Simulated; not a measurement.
A 10-atom cell of Al₂O₃ (Cmc2_1) from a materials database, relaxed with r2SCAN in a plane-wave code: it is orthorhombic, Cmc2_1 (No. 36); conventional cell a = 9.669 Å, b = 5.510 Å, c = 4.929 Å, 13.13 Å³ an atom. Al has 4 O at 1.68–1.80 Å; O has 2 Al at 1.68 Å; O has 3 Al at 1.79–1.80 Å. The primitive cell holds 10 atoms in 131.30 Å³. Calculated for a static, non-magnetic cell.

Computed values: HSE06 (6×6×6) gives a least gap of 6.06 eV, with the direct gap within 0.05 eV of it. PBEsol's static dielectric constant, on its own cell and averaged over directions, is 5.6.

(1) What is the density?

(2) At what wavelength does absorption set in by HSE06, excitons left aside?

(3) As a gate dielectric 5 nm thick, what equivalent oxide thickness and capacitance would it have, with 3.9 for amorphous SiO₂?

## Answers

(1) The cell holds 4 Al, 6 O: M = 4×26.982 + 6×15.999 = 203.92 u in V = 131.30 Å³. ρ = 1.66054 × M/V = 1.66054 × 203.92/131.30 = 2.579 g/cm³, for the static r2SCAN lattice.

(2) λ = 1239.84 eV nm/E: 205 nm for the least gap. That lies in the ultraviolet, so by this gap the crystal is transparent to visible light.

(3) EOT = t × 3.9/κ = 5 × 3.9/5.6 = 3.48 nm; C/A = ε₀κ/t = 8.854 × 5.6/5 = 9.9 fF/µm². This takes the ideal crystal's mean κ, without interface layers; the tensor is anisotropic (4.3, 6.1, 6.4), so an oriented film differs.

Wall-clock times: PBE band structure (10 atoms), 13 s; r2SCAN single point (10 atoms), 14 s; PBEsol relaxation (10 atoms), 44 s; PBE relaxation (10 atoms), 46 s; r2SCAN relaxation (10 atoms), 61 s; PBEsol phonon run, 4.1 min; HSE06 single point (10 atoms), 5.6 min. They ran on 4 threads of Arm Neoverse V1. This isn't a like-for-like benchmark. The hosts were shared with other jobs. The program was a development build.
